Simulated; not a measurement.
Input and command of a calculation (plane waves; scalar-relativistic PAW potentials unless the input names others):

```yaml
crystal:
  lattice:
    - [4.8277050007, 0.0, 0.0]
    - [0.0, 4.8277050007, 0.0]
    - [0.0, 0.0, 3.2379909335]
  atoms:
    - { symbol: Sn, position: [0.0006086894, 0.0006086894, 0.0] }
    - { symbol: Sn, position: [0.5045608207, 0.5045608207, 0.5] }
    - { symbol: O, position: [0.3050028429, 0.3050028429, 0.0] }
    - { symbol: O, position: [0.1758186915, 0.7890288649, 0.5] }
    - { symbol: O, position: [0.6917926695, 0.6917926695, 0.0] }
    - { symbol: O, position: [0.7890288649, 0.1758186915, 0.5] }
basis:
  ecutwfc: "50 eV"
kpoints:
  mp_grid: { grid: [6, 6, 8] }
hamiltonian:
  xc: pbe
scf:
  occupations: { method: gaussian, width: 0.05 }
  max_iter: 100
output:
  forces: true
  eigenvalues: true
  stress: true
```

```bash
dft run input.yaml --threads 2 --pin off --max-ram 5120MiB --backend cpu --events-out ev --progress --plain --runs-dir out
```

Abridged log:
```
Basis set: ecut = 50 eV, 63 PW (Γ), exchange–correlation on 24×24×16 points (8 copies of the dense FFT grid, shifted against one another)
Bands: 32, of which v1, the nominal top of the filled ones, is band 26 counted from 1 (25 counted from 0)
Symmetry: 4 space group operations
k-points: 65 of 288 (time reversal used)
SCF iter   1: F=—  HF=-13456.838043 eV  |F-HF|=—  |Δ(HF+E_count)|=         —  Δρ=1.32e0  dr2=1.22e3  ethr=1.77e-3  ⟨swp⟩=1.0  Hψ=3913  notcnv=0
SCF iter   2: F=—  HF=-12934.870823 eV  |F-HF|=—  |Δ(HF+E_count)|=    5.22e2  Δρ=2.03e-1  dr2=2.63e1  ethr=1.77e-3  ⟨swp⟩=7.9  Hψ=14455  notcnv=0  defer=94
SCF iter   3: F=—  HF=-12896.811471 eV  |F-HF|=—  |Δ(HF+E_count)|=    3.81e1  Δρ=5.02e-2  dr2=2.16e0  ethr=1.77e-3  ⟨swp⟩=5.5  Hψ=7073  notcnv=0  defer=92
SCF iter   4: F=—  HF=-12895.880336 eV  |F-HF|=—  |Δ(HF+E_count)|=   9.31e-1  Δρ=1.20e-2  dr2=1.45e-1  ethr=1.77e-3  ⟨swp⟩=2.6  Hψ=4411  notcnv=0  defer=93
SCF iter   5: F=—  HF=-12895.815634 eV  |F-HF|=—  |Δ(HF+E_count)|=   6.47e-2  Δρ=3.52e-3  dr2=1.89e-2  ethr=2.78e-4  ⟨swp⟩=2.8  Hψ=3800  notcnv=0  defer=92
SCF iter   6: F=—  HF=-12895.808806 eV  |F-HF|=—  |Δ(HF+E_count)|=   6.83e-3  Δρ=1.08e-3  dr2=2.16e-3  ethr=3.63e-5  ⟨swp⟩=2.5  Hψ=3311  notcnv=0  defer=91
SCF iter   7: F=—  HF=-12895.807971 eV  |F-HF|=—  |Δ(HF+E_count)|=   8.35e-4  Δρ=3.27e-4  dr2=1.51e-4  ethr=4.15e-6  ⟨swp⟩=2.3  Hψ=3326  notcnv=0  defer=91
SCF iter   8: F=—  HF=-12895.807906 eV  |F-HF|=—  |Δ(HF+E_count)|=   6.50e-5  Δρ=6.81e-5  dr2=5.46e-6  ethr=2.90e-7  ⟨swp⟩=2.5  Hψ=3362  notcnv=0  defer=91
SCF iter   9: F=—  HF=-12895.432011 eV  |F-HF|=—  |Δ(HF+E_count)|=   3.76e-1  Δρ=2.33e-4  dr2=3.37e-5  ethr=1.05e-8  ⟨swp⟩=3.6  Hψ=5187  notcnv=0  defer=91
SCF iter  10: F=—  HF=-12895.432007 eV  |F-HF|=—  |Δ(HF+E_count)|=   3.59e-6  Δρ=1.96e-4  dr2=2.41e-5  ethr=1.05e-8  ⟨swp⟩=1.0  Hψ=1991  notcnv=0  defer=91
SCF iter  11: F=—  HF=-12895.431999 eV  |F-HF|=—  |Δ(HF+E_count)|=   8.64e-6  Δρ=3.70e-5  dr2=1.07e-6  ethr=1.05e-8  ⟨swp⟩=2.0  Hψ=3476  notcnv=0  defer=91
SCF iter  12: F=—  HF=-12895.431998 eV  |F-HF|=—  |Δ(HF+E_count)|=   3.37e-7  Δρ=1.77e-5  dr2=2.38e-7  ethr=2.06e-9  ⟨swp⟩=1.0  Hψ=1989  notcnv=0  defer=91
SCF iter  13: F=-12895.431998 eV  HF=-12895.431998 eV  |F-HF|=3.32e-9  |Δ(HF+E_count)|=   9.72e-8  Δρ=1.34e-6  dr2=3.90e-9  ethr=1.92e-10  ⟨swp⟩=11.0  Hψ=9433  notcnv=0
Error: refused after 13 iterations: one_centre_occupation = 2.29e0 (threshold 2.00e0); read on the Sn atom at site 0 (counted from 0), in its partial waves of l = 1. The loop had accepted its state. The figure is how many electrons the atom's PAW partial-wave expansion lays in one spin orbital inside its sphere. Of a state that the partial waves describe, at an atom whose sphere does not reach far into another's, it is at most what a level can hold: about one, and more with the corrected tetrahedra; the threshold leaves room over one. Most likely the run has filled a ghost state, a level that  ...
```

**Question.** Find the fault.

**Answer.** The fault is a cutoff far too low (basis.ecutwfc: 420 → "50 eV", the first being the value of the sound run). Setting it back cures it. The log, from which this was withheld above, says: «Warning: basis.ecutwfc = 50 eV is below the records' recommended 420 eV, and the density's cutoff is lower with it unless basis.ecutrho_ratio is high enough to keep the records' density cutoff: compare with a run at a higher cutoff» The SCF loop closed, but the program refused the state that it reached. A reference run from the same start on usual settings converged with pressure -0.09 GPa, largest force 0.661 eV/Å, gap on the mesh 0.69 eV.

Time: 1.4 s on 2 threads of Arm Neoverse V2, on a shared host, peak memory 0.21 GiB.